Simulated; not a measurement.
Ti2O:

```
CELL_PARAMETERS angstrom
2.91940 0.00000 0.00000
-1.45970 2.52827 0.00000
0.00000 0.00000 4.71300
ATOMIC_POSITIONS crystal
Ti 0.33333 0.66667 0.72126
Ti 0.66667 0.33333 0.27874
O 0.00000 0.00000 0.00000
```

| Item | Value |
| --- | --- |
| Program | unnamed code |
| Task | relaxation of cell and atoms |
| Functional | PBE |
| Dispersion | D3(BJ) |
| Potentials or basis | all-electron LAPW, scalar-relativistic |
| Basis error allowed | 0.002 eV/atom |
| k mesh | 10 × 10 × 6 |
| Occupations | gaussian, width 0.1 eV |
| Spin | collinear spin, random start |
| Starting moments | [1.0, -0.29, 0.0] μB |

At the start: volume 11.60 Å³/atom.

Question: How do energy, volume and symmetry change on relaxing?

Answer: Over 6 steps the energy falls by 22.9 meV/atom and the volume is 11.88 Å³/atom (+2.4 %); space group P-3m1 (No. 164, to 0.05 Å); moment 0.00 μB per cell.

Step by step:
| step | energy change (eV) | largest force (eV/Å) | volume (Å³) |
| --- | --- | --- | --- |
| 1 | 0.0000 | 1.1055 | 34.79 |
| 2 | -0.0456 | 0.2637 | 36.33 |
| 3 | -0.0680 | 0.0100 | 35.80 |
| 4 | -0.0687 | 0.0188 | 35.62 |
| 5 | -0.0687 | 0.0060 | 35.64 |
| 6 | -0.0688 | 0.0059 | 35.64 |

Final structure:
```xyz
3
Lattice="2.9402 0.0000 0.0000 -1.4701 2.5463 0.0000 0.0000 0.0000 4.7599" Properties=species:S:1:pos:R:3 pbc="T T T"
Ti    0.0000    1.6975    3.4863
Ti    1.4701    0.8488    1.2736
O     0.0000    0.0000    0.0000
```

Caveat: the starting moments weren't kept.

Run time: the PBE+D3(BJ) cell relaxation behind this (3 atoms in its input) took 3.9 min of wall time on 2 threads of Arm Neoverse V1, with a peak memory of 0.57 GiB. The command was `dft run input.yaml --threads 2 --pin off --max-ram 6144MiB --backend cpu --events-out ev --progress --plain --runs-dir out`. The host was shared, and the program was a development build.
